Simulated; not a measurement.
A plane-wave DFT run (scalar-relativistic PAW potentials unless the input names others): input and command.

```yaml
crystal:
  lattice:
    - [0.0, 5.4423087484, -5.4423087484]
    - [5.4423087484, 5.4423087484, 0.0]
    - [5.4423087484, 0.0, -5.4423087484]
  atoms:
    - { symbol: Zn, position: [0.4983226166, 0.4983226166, 0.0050321501], spin: 0.2 }
    - { symbol: Zn, position: [0.4994830831, 0.0001723056, 0.0001723056] }
    - { symbol: Zn, position: [1.0001723056, 0.4994830831, 0.0001723056] }
    - { symbol: Zn, position: [1.0001723056, 0.0001723056, 0.0001723056] }
    - { symbol: Zn, position: [0.4983226166, 0.4983226166, 0.4983226166], spin: 0.2 }
    - { symbol: Zn, position: [0.4983226166, 0.0050321501, 0.4983226166], spin: 0.2 }
    - { symbol: Zn, position: [1.0050321501, 0.4983226166, 0.4983226166], spin: 0.2 }
    - { symbol: Zn, position: [1.0001723056, 0.0001723056, 0.4994830831] }
    - { symbol: P, position: [0.375, 0.375, 0.375], spin: 0.2 }
    - { symbol: S, position: [0.375599533, 0.874400467, 0.375599533] }
    - { symbol: S, position: [0.874400467, 0.375599533, 0.375599533] }
    - { symbol: S, position: [0.874400467, 0.874400467, 0.375599533] }
    - { symbol: S, position: [0.375599533, 0.375599533, 0.874400467] }
    - { symbol: S, position: [0.375599533, 0.874400467, 0.874400467] }
    - { symbol: S, position: [0.874400467, 0.375599533, 0.874400467] }
    - { symbol: S, position: [0.875, 0.875, 0.875] }
  host:
    lattice:
      - [0.0, 2.7211543742, 2.7211543742]
      - [2.7211543742, 0.0, 2.7211543742]
      - [2.7211543742, 2.7211543742, 0.0]
    atoms:
      - { symbol: Zn, position: [0.0, 0.0, 0.0] }
      - { symbol: S, position: [0.25, 0.25, 0.25] }
basis:
  ecutwfc: 420
  xc_grid: 2
kpoints:
  mp_grid: { grid: [2, 2, 2], shift: [0.0, 0.0, 0.0] }
hamiltonian:
  xc: pbe
scf:
  occupations: { method: gaussian, width: 0.01 }
  mixing: { preconditioner: none }
output:
  forces: true
  eigenvalues: true
magnetization:
  spin_polarized: true
```

```bash
dft run input.yaml --threads 4 --pin off --max-ram 10240MiB --backend cpu --events-out ev --progress --plain --runs-dir out
```

Abridged log:
```
Basis set: ecut = 420 eV, 6231 PW (Γ), exchange–correlation on 108×108×108 points (8 copies of the dense FFT grid, shifted against one another)
Bands: 88, of which v1, the nominal top of the filled ones, is band 72 counted from 1 (71 counted from 0)
Symmetry: 24 space group operations
k-points: 3 of 8
SCF iter   1: F=—  HF=-33634.361353 eV  |F-HF|=—  |Δ(HF+E_count)|=         —  Δρ=2.43e-2 (↑1.77e-2 ↓2.43e-2) dr2=6.10e0  dr2_m=2.82e-1  M=0.250 μB ∫|m|=0.265 μB  β_m=0.30  ethr=3.10e-3  ⟨swp⟩=7.3  Hψ=2234  notcnv=0  defer=12
SCF iter   2: F=—  HF=-33633.100676 eV  |F-HF|=—  |Δ(HF+E_count)|=    1.26e0  Δρ=1.35e-2 (↑1.15e-2 ↓1.35e-2) dr2=9.74e-1  dr2_m=1.41e-1  M=0.250 μB ∫|m|=0.256 μB  β_m=0.30  ethr=3.10e-3  ⟨swp⟩=3.0  Hψ=1068  notcnv=0  defer=60
SCF iter   3: F=—  HF=-33632.983133 eV  |F-HF|=—  |Δ(HF+E_count)|=   1.18e-1  Δρ=9.08e-3 (↑7.57e-3 ↓9.08e-3) dr2=3.39e-1  dr2_m=7.12e-2  M=0.250 μB ∫|m|=0.256 μB  β_m=0.30  ethr=6.81e-4  ⟨swp⟩=2.3  Hψ=587  notcnv=0  defer=62
SCF iter   4: F=—  HF=-33632.959896 eV  |F-HF|=—  |Δ(HF+E_count)|=   2.32e-2  Δρ=4.13e-3 (↑4.04e-3 ↓4.13e-3) dr2=3.34e-2  dr2_m=3.60e-2  M=0.250 μB ∫|m|=0.256 μB  β_m=0.30  ethr=2.37e-4  ⟨swp⟩=2.7  Hψ=787  notcnv=0  defer=62
SCF iter   5: F=—  HF=-33632.963483 eV  |F-HF|=—  |Δ(HF+E_count)|=   3.59e-3  Δρ=2.70e-3 (↑2.70e-3 ↓2.30e-3) dr2=1.18e-3  dr2_m=1.82e-2  M=0.250 μB ∫|m|=0.255 μB  β_m=0.30  ethr=2.33e-5  ⟨swp⟩=3.0  Hψ=995  notcnv=0  defer=62
SCF iter   6: F=—  HF=-33632.964472 eV  |F-HF|=—  |Δ(HF+E_count)|=   9.89e-4  Δρ=1.90e-3 (↑1.90e-3 ↓1.66e-3) dr2=4.11e-4  dr2_m=9.25e-3  M=0.250 μB ∫|m|=0.255 μB  β_m=0.30  ethr=8.28e-7  ⟨swp⟩=2.0  Hψ=585  notcnv=0  defer=62
SCF iter   7: F=—  HF=-33632.965032 eV  |F-HF|=—  |Δ(HF+E_count)|=   5.60e-4  Δρ=1.30e-3 (↑1.30e-3 ↓1.22e-3) dr2=4.79e-5  dr2_m=4.70e-3  M=0.250 μB ∫|m|=0.256 μB  β_m=0.30  ethr=2.87e-7  ⟨swp⟩=3.0  Hψ=913  notcnv=0  defer=62
Mixer restart at iter 7: flushing history
spin-set hold released at iteration 7 (site moments contracting): the magnetisation degrees of freedom join the quasi-Newton model from the next iteration; the mixer history was flushed
SCF iter   8: F=—  HF=-33632.965225 eV  |F-HF|=—  |Δ(HF+E_count)|=   1.93e-4  Δρ=9.29e-4 (↑9.29e-4 ↓8.72e-4) dr2=2.13e-5  dr2_m=2.39e-3  M=0.250 μB ∫|m|=0.256 μB  β_m=0.65  ethr=3.35e-8  ⟨swp⟩=2.5  Hψ=860  notcnv=0  defer=62
SCF iter   9: F=—  HF=-33632.965513 eV  |F-HF|=—  |Δ(HF+E_count)|=   2.88e-4  Δρ=2.56e-5 (↑2.56e-5 ↓2.30e-5) dr2=2.11e-5  dr2_m=3.80e-7  M=0.250 μB ∫|m|=0.256 μB  β_m=0.55  ethr=1.49e-8  ⟨swp⟩=2.0  Hψ=892  notcnv=0  defer=62
SCF iter  10: F=—  HF=-33632.965625 eV  |F-HF|=—  |Δ(HF+E_count)|=   1.11e-4  Δρ=1.65e-5 (↑1.65e-5 ↓1.31e-5) dr2=6.56e-6  dr2_m=1.91e-7  M=0.250 μB ∫|m|=0.256 μB  β_m=0.45  ethr=1.47e-8  ⟨swp⟩=2.0  Hψ=850  notcnv=0  defer=62
SCF iter  11: F=—  HF=-33632.965623 eV  |F-HF|=—  |Δ(HF+E_count)|=   1.27e-6  Δρ=7.05e-6 (↑6.50e-6 ↓7.05e-6) dr2=6.99e-7  dr2_m=9.04e-8  M=0.250 μB ∫|m|=0.257 μB  β_m=0.58  ethr=4.59e-9  ⟨swp⟩=2.0  Hψ=665  notcnv=0  defer=62
SCF iter  12: F=—  HF=-33632.965623 eV  |F-HF|=—  |Δ(HF+E_count)|=   9.12e-9  Δρ=4.60e-6 (↑4.60e-6 ↓3.00e-6) dr2=1.59e-7  dr2_m=2.32e-8  M=0.250 μB ∫|m|=0.257 μB  β_m=0.56  ethr=4.89e-10  ⟨swp⟩=2.0  Hψ=870  notcnv=0  defer=62
SCF iter  13: F=—  HF=-33632.965623 eV  |F-HF|=—  |Δ(HF+E_count)|=   6.21e-9  Δρ=1.38e-6 (↑1.38e-6 ↓1.01e-6) dr2=1.06e-8  dr2_m=3.02e-9  M=0.250 μB ∫|m|=0.257 μB  β_m=0.50  ethr=6.99e-11  ⟨swp⟩=15.8  Hψ=3058  notcnv=0
SCF iter  14: F=—  HF=-33632.965623 eV  |F-HF|=—  |Δ(HF+E_count)|=   1.35e-9  Δρ=4.40e-7 (↑4.33e-7 ↓4.40e-7) dr2=1.86e-10  dr2_m=5.27e-10  M=0.250 μB ∫|m|=0.257 μB  β_m=0.68  ethr=7.38e-12  ⟨swp⟩=3.0  Hψ=1399  notcnv=0
SCF iter  15: F=-33632.965623 eV  HF=-33632.965623 eV  |F-HF|=9.46e-10  |Δ(HF+E_count)|=   1.20e-9  Δρ=2.88e-7 (↑2.88e-7 ↓2.17e-7) dr2=8.91e-10  dr2_m=6.61e-11  M=0.250 μB ∫|m|=0.257 μB  ethr=1.00e-12  ⟨swp⟩=2.8  Hψ=1187  notcnv=0
SCF 1 converged in 15 iterations: F = -33632.965623 eV  dr2 = 8.91e-10
SCF converged after 15 iterations
Magnetization: 0.2500 μB (71.6250 up, 71.3750 down)
Absolute magnetization: 0.2570 μB (∫|ρ↑−ρ↓|, with the PAW one-centre terms)
Spin contamination: 0.0003 ħ² per cell (⟨S²⟩ above its minimum at these occupations)
Per-site moments (μB) at R_I (Å): [(0.00690968, 0.95904830), (0.00034017, 0.97320652), (0.00034017, 0.97320652), (0.00034017, 0.97320652), (0.00690968, 0.95904830), (0.00690968, 0.95904830), (0.00690968, 0.95904830), (0.00034017, 0.97320652), (0.06180453, 0.95904830), (0.01112390, 0.97320652), (0.01112390, 0.97320652), (0.01112390, 0.97320652), (0.01112390, 0.97320652), (0.01112390, 0.97320652), (0.01112390, 0.97320652), (-0.00082479, 0.97343286)]
Free energy (F): -33632.965623 eV
Harris-Foulkes:  -33632.965623 eV  (|F-HF|=9.46e-10)
Internal energy: -33632.963376 eV  (E = F + TS)
E sigma→0 (E₀):  -33632.964500 eV
Entropy (-TS):   -0.002247 eV (-0.140 meV/atom)
Fermi energy:    5.731925 eV
--- Forces (eV/Å), atoms counted from 1 ---
  atom   1  Zn    -0.00095212     0.00095212     0.00095212
  atom   2  Zn     0.00324092    -0.00324092     0.00324092
  atom   3  Zn    -0.00324092    -0.00324092    -0.00324092
  atom   4  Zn     0.00324092     0.00324092    -0.00324092
  atom   5  Zn     0.00095212     0.00095212    -0.00095212
  atom   6  Zn    -0.00095212    -0.00095212    -0.00095212
  atom   7  Zn     0.00095212    -0.00095212     0.00095212
  atom   8  Zn    -0.00324092     0.00324092     0.00324092
  atom   9  P      0.00000000     0.00000000     0.00000000
  atom  10  S      0.00000000     0.00000000     0.00659663
  atom  11  S     -0.00659663     0.00000000     0.00000000
  atom  12  S      0.00000000     0.00659663     0.00000000
  atom  13  S      0.00000000    -0.00659663     0.00000000
  atom  14  S      0.00659663     0.00000000     0.00000000
  atom  15  S      0.00000000     0.00000000    -0.00659663
  atom  16  S      0.00000000     0.00000000     0.00000000
```

Apart from outputs, empty bands and the relaxation, which only the reference makes, the input differs from a reference run on usual settings in scf.mixing.preconditioner: not typed → "none". The reference, at the same geometry, ended its own course with largest force 0.007 eV/Å, no gap on the mesh. This run converged in 15 SCF iterations with an energy at zero smearing within 0.01 meV/atom of the reference's, largest force 0.007 eV/Å, no gap on the mesh.

It took 8.4 s on 4 threads of Intel(R) Xeon(R) Processor @ 2.50GHz (Skylake/Cascade Lake), with other jobs on the host, peak memory 0.94 GiB.